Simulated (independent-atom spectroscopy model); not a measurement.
# Photoelectron survey of La₇Ni₁₆

Material: La₇Ni₁₆, density 8.374 g/cm³ (from a DFT-relaxed cell). Peak areas are calculated for a homogeneous solid (computed cross sections, dipole angular factors, TPP-2M paths, tabulated binding energies of the elements, no chemical shifts). The TPP-2M gap parameter is set to 0, which shortens the paths if the solid is an insulator. At this photon energy non-dipole terms are ignored and TPP-2M is extrapolated. Listed are full shells bound by more than 14 eV, with kinetic energy above 150 eV and area above 1 % of the strongest (a doublet is listed only if both partners pass the cuts on binding and kinetic energy, and then whole if its stronger partner passes 1 %); Auger lines and the 2s levels of N, O and F are left out, and shallow levels are bands in real solids.

Conditions: photon energy 9251.7 eV, 54.7° between source and analyser.

```
binding energy (eV)  assignment  relative intensity
               16.8    La 5p3/2                 1.1
               19.3    La 5p1/2                0.64
               66.2    Ni 3p3/2                 2.2
               68.0    Ni 3p1/2                 1.2
              102.5    La 4d5/2                 2.0
              105.3    La 4d3/2                 1.5
              110.8       Ni 3s                 5.2
              196.0    La 4p3/2                 6.9
              205.8    La 4p1/2                 4.0
              274.7       La 4s                 5.2
              836.0    La 3d5/2                 9.9
              852.7    Ni 2p3/2                15.3
              853.0    La 3d3/2                 7.3
              870.0    Ni 2p1/2                 8.4
             1008.6       Ni 2s                33.2
             1128.0    La 3p3/2                30.0
             1209.0    La 3p1/2                17.5
             1362.0       La 3s                19.9
             5483.0    La 2p3/2               100.0
             5891.0    La 2p1/2                54.2
             6266.0       La 2s                40.5
             8333.0       Ni 1s                79.6
```

Task: How do the shares of the listed intensity compare with the atomic fractions?

Result: La: 67.5 % of the intensity, 30.4 % of the atoms; Ni: 32.5 % of the intensity, 69.6 % of the atoms. Subshell cross sections and mean free paths differ from peak to peak.
